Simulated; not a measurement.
**PaO: computed DOS**

```cif
data_structure
_symmetry_space_group_name_H-M 'Fm-3m'
_symmetry_Int_Tables_number 225
_cell_length_a 4.9226
_cell_length_b 4.9226
_cell_length_c 4.9226
_cell_angle_alpha 90.000
_cell_angle_beta 90.000
_cell_angle_gamma 90.000
_cell_volume 119.28
loop_
_atom_site_label
_atom_site_type_symbol
_atom_site_symmetry_multiplicity
_atom_site_Wyckoff_symbol
_atom_site_fract_x
_atom_site_fract_y
_atom_site_fract_z
_atom_site_occupancy
Pa1 Pa 4 b 0.50000 0.00000 0.00000 1
O1 O 4 a 0.00000 0.00000 0.00000 1
```

The runs use the primitive cell with vectors (0.000, 2.461, 2.461), (2.461, 0.000, 2.461), (2.461, 2.461, 0.000) Å, to which the k mesh refers.

The cell is COD entry 1537781, as deposited and not checked against the literature; nothing was relaxed.

Where the f shell is localised, expect the real compound to differ from this run without U.

No spin–orbit coupling, which matters for the heavy atoms here.

The calculation used an electronic-structure code, DFT, PBE, all-electron LAPW, scalar-relativistic.

Sampling and basis: a Γ-centred 9×9×9 k mesh, Fermi–Dirac smearing of 0.03 eV, basis error target 0.25 meV/atom, no spin polarisation.

(1) Which of the resolved shells contributes most within 0.3 eV of the Fermi level?

(2) Where is the centre of the filled Pa 5f states between -14 eV and the top of the filled states?

(3) Tabulate the density of states.

Results:

(1) Pa 5f, with 83 % of all states there; Pa 6d follows with 14 %.

(2) -1.56 eV from the Fermi level.

(3) States per eV and cell, averaged over 0.4 eV, from -5.8 to 1.6 eV, with energies (bin centres) from the Fermi level; empty bins are left out. The partial columns, the largest 3 alone, are projections on Löwdin-orthogonalised atomic shells (those that the program's projection atoms carry: the occupied ones and, for some elements, an empty d or f shell; other empty shells have no column), summed over atoms of an element. Weights on diffuse s and p shells depend on that basis and aren't pure angular character.
| E (eV) | total | Pa 5f | Pa 6d | O 2p |
| --- | --- | --- | --- | --- |
| -5.7 | 1.82 | 0.11 | 0.13 | 1.40 |
| -5.3 | 0.90 | 0.03 | 0.06 | 0.72 |
| -4.9 | 0.33 | 0.00 | 0.01 | 0.28 |
| -3.7 | 0.01 | 0.00 | 0.01 | 0.00 |
| -3.3 | 0.19 | 0.01 | 0.17 | 0.00 |
| -2.9 | 0.33 | 0.04 | 0.28 | 0.01 |
| -2.5 | 0.49 | 0.10 | 0.37 | 0.01 |
| -2.1 | 0.71 | 0.22 | 0.47 | 0.02 |
| -1.7 | 1.25 | 0.54 | 0.66 | 0.03 |
| -1.3 | 1.05 | 0.50 | 0.49 | 0.03 |
| -0.9 | 0.75 | 0.43 | 0.28 | 0.03 |
| -0.5 | 0.81 | 0.56 | 0.21 | 0.01 |
| -0.1 | 2.92 | 2.24 | 0.53 | 0.03 |
| 0.3 | 6.46 | 5.74 | 0.58 | 0.03 |
| 0.7 | 5.67 | 4.83 | 0.39 | 0.24 |
| 1.1 | 7.77 | 7.16 | 0.42 | 0.11 |
| 1.5 | 5.68 | 5.25 | 0.16 | 0.17 |

The run behind this (2 atoms in its input) needed 17 s (wall time) on one thread (processor not recorded). The program was a development build.
